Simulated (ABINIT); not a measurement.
GaP:

```
CELL_PARAMETERS angstrom
3.84172 0.00000 0.00000
-1.92086 3.32703 0.00000
0.00000 0.00000 6.33293
ATOMIC_POSITIONS crystal
Ga 0.33333 0.66667 0.00005
Ga 0.66667 0.33333 0.50005
P 0.33333 0.66667 0.37395
P 0.66667 0.33333 0.87395
```

Measurements of this composition are mostly on another form, of space group No. 216.

| Item | Value |
| --- | --- |
| Program | ABINIT 10.8.3 (patched build) |
| Task | single point |
| Functional | PBE |
| Potentials or basis | JTH PAW PBE v2.0 |
| Cutoff | 544 eV |
| k mesh | 8 × 8 × 4 |
| Occupations | fermi-dirac, width 0.05 eV |
| Spin | no spin polarisation |

On this cell: pressure 2.5 GPa; largest force 0.004 eV/Å; band gap on the k mesh 1.37 eV, direct.

The same run follows on a disturbed copy (atoms moved at random, drawn with an rms of 0.05 Å):

```xyz
4
Lattice="3.8417 0.0000 0.0000 -1.9209 3.3270 0.0000 0.0000 0.0000 6.3329" Properties=species:S:1:pos:R:3 pbc="T T T"
Ga    0.0128    2.2780    0.0457
Ga    1.9542    1.1172    3.1380
P     0.0248    2.2174    2.3554
P     1.9423    1.1020    5.5350
```

Task: What changes?

Result: The energy moves by +11.6 meV/atom; pressure 2.7 GPa; largest force 0.954 eV/Å; band gap on the k mesh 1.25 eV, direct.

Forces on the atoms (eV/Å):
```
Ga   0.062 -0.654 -0.691
Ga  -0.086 -0.115  0.382
P    0.079  0.114  0.363
P   -0.055  0.654 -0.054
```

Stress tensor (GPa, compression positive):
```
 1.72  0.19 -0.01
 0.19  3.12 -0.88
-0.01 -0.88  3.25
```

A k mesh can miss the band edges.

Time and hardware: of two timed runs behind this (PBE single point; inputs of 4 atoms), the shorter took 53 s of wall time and the longer 4.7 min, on one thread of Arm Neoverse V1. Launch command: `abinit run.abi > log 2>&1`. The hosts were shared with other jobs, which can slow a run.
